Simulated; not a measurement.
Structure: a 2-atom cell of CuCl (F-43m) from a materials database, at its r2SCAN minimum. The symmetry is F-43m (No. 216, cubic); a = 5.357 Å in the conventional setting, 19.22 Å³ an atom. Cu is surrounded by 4 Cl at 2.32 Å; Cl is surrounded by 4 Cu at 2.32 Å.

```cif
data_structure
_symmetry_space_group_name_H-M 'F-43m'
_symmetry_Int_Tables_number 216
_cell_length_a 5.3575
_cell_length_b 5.3575
_cell_length_c 5.3575
_cell_angle_alpha 90.000
_cell_angle_beta 90.000
_cell_angle_gamma 90.000
_cell_volume 153.78
loop_
_atom_site_label
_atom_site_type_symbol
_atom_site_symmetry_multiplicity
_atom_site_Wyckoff_symbol
_atom_site_fract_x
_atom_site_fract_y
_atom_site_fract_z
_atom_site_occupancy
Cu1 Cu 4 c 0.25000 0.25000 0.25000 1
Cl1 Cl 4 b 0.50000 0.50000 0.50000 1
```

3 runs of a plane-wave code on this cell differ in the functional (and in the settings that go with it). Levels are in eV from each run's valence top; v1 is the last filled band, c1 the first empty one.

Run A, mean stress +2.5 GPa (compression positive):

| point | v4 | v3 | v2 | v1 | c1 | c2 |
| --- | --- | --- | --- | --- | --- | --- |
| Γ | -1.97 | 0.00 | 0.00 | 0.00 | 3.12 | 9.38 |
| X | -1.79 | -1.72 | -1.49 | -1.49 | 5.73 | 7.20 |
| U | -1.91 | -1.75 | -1.41 | -1.19 | 6.66 | 8.01 |
| L | -1.90 | -1.84 | -0.71 | -0.71 | 5.60 | 9.58 |
| W | -2.07 | -1.77 | -1.58 | -1.10 | 7.48 | 8.34 |

Run B, mean stress +2.6 GPa (compression positive):

| point | v4 | v3 | v2 | v1 | c1 | c2 |
| --- | --- | --- | --- | --- | --- | --- |
| Γ | -1.95 | 0.00 | 0.00 | 0.00 | 2.41 | 8.62 |
| X | -1.76 | -1.70 | -1.47 | -1.47 | 5.00 | 6.44 |
| U | -1.88 | -1.72 | -1.39 | -1.17 | 5.92 | 7.24 |
| L | -1.87 | -1.81 | -0.70 | -0.70 | 4.86 | 8.84 |
| W | -2.05 | -1.74 | -1.56 | -1.08 | 6.73 | 7.57 |

Run C, mean stress +2.0 GPa (compression positive):

| point | v4 | v3 | v2 | v1 | c1 | c2 |
| --- | --- | --- | --- | --- | --- | --- |
| Γ | -1.59 | 0.00 | 0.00 | 0.00 | 0.60 | 6.64 |
| X | -1.47 | -1.39 | -1.18 | -1.18 | 3.40 | 4.49 |
| U | -1.51 | -1.43 | -1.09 | -0.94 | 4.20 | 5.19 |
| L | -1.51 | -1.45 | -0.60 | -0.60 | 2.93 | 6.93 |
| W | -1.68 | -1.40 | -1.19 | -0.84 | 5.05 | 5.34 |

Problem. Match the runs to PBE, HSE06, PBE0.

Solution. A is PBE0, B is HSE06, C is PBE. In order of the gap: PBE 0.60, HSE06 2.41, PBE0 3.12 eV.

Calculated for a static, non-magnetic cell.

The stress of a hybrid is loosely converged in these runs.

The meshes of the hybrids are coarse, so their gaps aren't converged to the digits shown.

Wall-clock times with 2 atoms in the input: PBE band structure, 1.7 s; PBE relaxation, 6.6 s; r2SCAN relaxation, 11 s; PBE0 single point, 42 s; HSE06 single point, 46 s. They ran on 2 threads of Intel Xeon 6975P-C (Granite Rapids). Launch command: `dft run input.yaml --threads 2 --pin off --max-ram 2211MiB --backend cpu --events-out ev --progress --plain --runs-dir out`. Each time covers all that its run computed. The hosts were shared with other jobs. The program was a development build.
